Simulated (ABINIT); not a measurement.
Input of an ABINIT 10.8.3 (patched build) run:

The input run.abi:

```
# Datasets
ndtset 2

# Pseudopotentials
pp_dirpath "./"
pseudos "Ni.LDA_PW-JTH.xml, S.LDA_PW-JTH.xml"

# Structure
acell 3*1.0 Angstrom
rprim
     3.4250000000     0.0000000000     0.0000000000
    -1.7125000000     2.9661370080     0.0000000000
     0.0000000000     0.0000000000     5.3400000000
ntypat 2
znucl 28 16
natom 4
typat 1 1 2 2
xred
            0.0            0.0            1/2
            0.0            0.0            0.0
            2/3            1/3            3/4
            1/3            2/3            1/4

# Plane-wave basis
ecut 25.0
pawecutdg 47.0

# k points
kptopt 2
ngkpt 4 4 2
nshiftk 1
shiftk 0.0 0.0 0.0

# Exchange and correlation
ixc 7

# Bands and occupations
nband 30
occopt 3
tsmear 0.05 eV

# Spin
nsppol 2
spinat
     0.0000000000     0.0000000000     1.0000000000
     0.0000000000     0.0000000000     1.0000000000
     0.0000000000     0.0000000000     0.0000000000
     0.0000000000     0.0000000000     0.0000000000
nsym 1

# DFT+U
usepawu 1
lpawu 2 -1
upawu 0.0 0.0 eV
jpawu 0.0 0.0 eV
dmatpuopt 3

# SCF cycle
nstep 120
tolvrs 1.0e-9

# Output
prteig 0
prtebands 0
prtden 0
prtwf 0

# Linear response
irdwfk 1
macro_uj 1
pawujat 1
pawujv1 -0.1 eV
pawujv2 0.1 eV
```

The input gs.abi:

```
# Pseudopotentials
pp_dirpath "./"
pseudos "Ni.LDA_PW-JTH.xml, S.LDA_PW-JTH.xml"

# Structure
acell 3*1.0 Angstrom
rprim
     3.4250000000     0.0000000000     0.0000000000
    -1.7125000000     2.9661370080     0.0000000000
     0.0000000000     0.0000000000     5.3400000000
ntypat 2
znucl 28 16
natom 4
typat 1 1 2 2
xred
            0.0            0.0            1/2
            0.0            0.0            0.0
            2/3            1/3            3/4
            1/3            2/3            1/4

# Plane-wave basis
ecut 25.0
pawecutdg 47.0

# k points
kptopt 2
ngkpt 4 4 2
nshiftk 1
shiftk 0.0 0.0 0.0

# Exchange and correlation
ixc 7

# Bands and occupations
nband 30
occopt 3
tsmear 0.05 eV

# Spin
nsppol 2
spinat
     0.0000000000     0.0000000000     1.0000000000
     0.0000000000     0.0000000000     1.0000000000
     0.0000000000     0.0000000000     0.0000000000
     0.0000000000     0.0000000000     0.0000000000
nsym 1

# DFT+U
usepawu 1
lpawu 2 -1
upawu 0.0 0.0 eV
jpawu 0.0 0.0 eV
dmatpuopt 3

# SCF cycle
nstep 120
tolvrs 1.0e-9

# Output
prteig 0
prtebands 0
prtden 0
```

Potentials or basis: JTH PAW LDA v2.0.

Command:

```bash
$ abinit gs.abi > log 2>&1
$ ln -s gso_WFK runi_DS1_WFK
$ ln -s gso_WFK runi_DS2_WFK
$ abinit run.abi > log 2>&1
$ lruj runo_DS1_LRUJ.nc runo_DS2_LRUJ.nc > lruj.log 2>&1
```

(1) Predict the Hubbard U from linear response.

(2) Estimate the band gap on the k mesh.

Answers

(1) 7.21 eV.

(2) none (metal or under the smearing width).

Caveat: the k mesh is coarse (spacing up to 0.59 Å⁻¹), so the values aren't converged; the shifted atom has its images in every cell, so this scalar value isn't converged in cell size and belongs to these projectors alone; the starting moments collapsed, and a magnetic state may lie lower.

Timing: the ABINIT run behind this (4 atoms in its input) took 5.6 min of wall time on one thread of Intel Xeon at 2.7 GHz. The host was shared with other jobs.
